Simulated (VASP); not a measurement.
SnS2 (Berndtite-2T):

```
Sn S
1.0
     3.63900    0.00000    0.00000
    -1.81950    3.15147    0.00000
     0.00000    0.00000    5.86800
Sn S
1 2
Cartesian
  0.0000 0.0000 0.0000
  1.8195 1.0505 4.4010
  0.0000 2.1010 1.4670
```

| Property | Result |
| --- | --- |
| Program | VASP 6.6.1 |
| Task | relaxation of cell and atoms |
| Functional | vdW-DF |
| Potentials or basis | VASP PAW PBE potentials, release 64 (Sn_d, S) |
| Cutoff | 600 eV |
| k mesh | 8 × 8 × 5 |
| Occupations | fermi-dirac, width 0.05 eV |
| Spin | no spin polarisation |

At the start: pressure 7.4 GPa; volume 22.43 Å³/atom.

Problem. How do energy, volume and symmetry change on relaxing?

Solution. Over 18 steps the energy falls by 50.5 meV/atom and the volume is 25.59 Å³/atom (+14.1 %); space group P-3m1 (No. 164, to 0.05 Å).

Step by step:
```tsv
step	energy change (eV)	largest force (eV/Å)	pressure (GPa)	volume (Å³)
1	0.0000	0.5597	7.41	67.30
2	-0.0621	0.7704	-3.65	77.91
3	-0.1312	0.2867	0.14	73.07
4	-0.1312	0.2714	0.31	72.95
5	-0.1382	0.1680	0.26	73.42
6	-0.1406	0.0578	0.20	73.91
7	-0.1430	0.0708	-0.02	74.41
8	-0.1468	0.1091	-0.58	75.87
9	-0.1484	0.0831	-0.38	75.85
10	-0.1506	0.0036	0.21	75.76
11	-0.1507	0.0103	0.26	75.75
12	-0.1510	0.0038	0.21	75.94
13	-0.1512	0.0024	0.17	76.14
14	-0.1514	0.0152	0.12	76.54
15	-0.1515	0.0179	-0.04	76.73
16	-0.1515	0.0179	-0.04	76.75
17	-0.1515	0.0186	-0.06	76.79
18	-0.1516	0.0020	0.02	76.76
```

Final structure:
```yaml
crystal:
  lattice:
    - [3.76539, 0.00000, 0.00000]
    - [-1.88269, 3.26092, 0.00000]
    - [0.00000, 0.00000, 6.25149]
  atoms:
    - { symbol: Sn, position: [0.00000, 0.00000, 0.00000] }
    - { symbol: S, position: [0.66667, 0.33333, 0.76147] }
    - { symbol: S, position: [0.33333, 0.66667, 0.23853] }
```

Caveat: the PAW data sets were made with another functional, which shifts forces and pressure a little; the volume moved by +14 % from the deposited cell, more than functionals usually miss.

Run time: the vdW-DF cell relaxation behind this (3 atoms in its input) took 25 min of wall time on one MPI rank of Intel Xeon Platinum 8259CL (Skylake/Cascade Lake). Command: `mpirun -np 1 vasp_std > vasp.out`. The host was shared with other jobs.
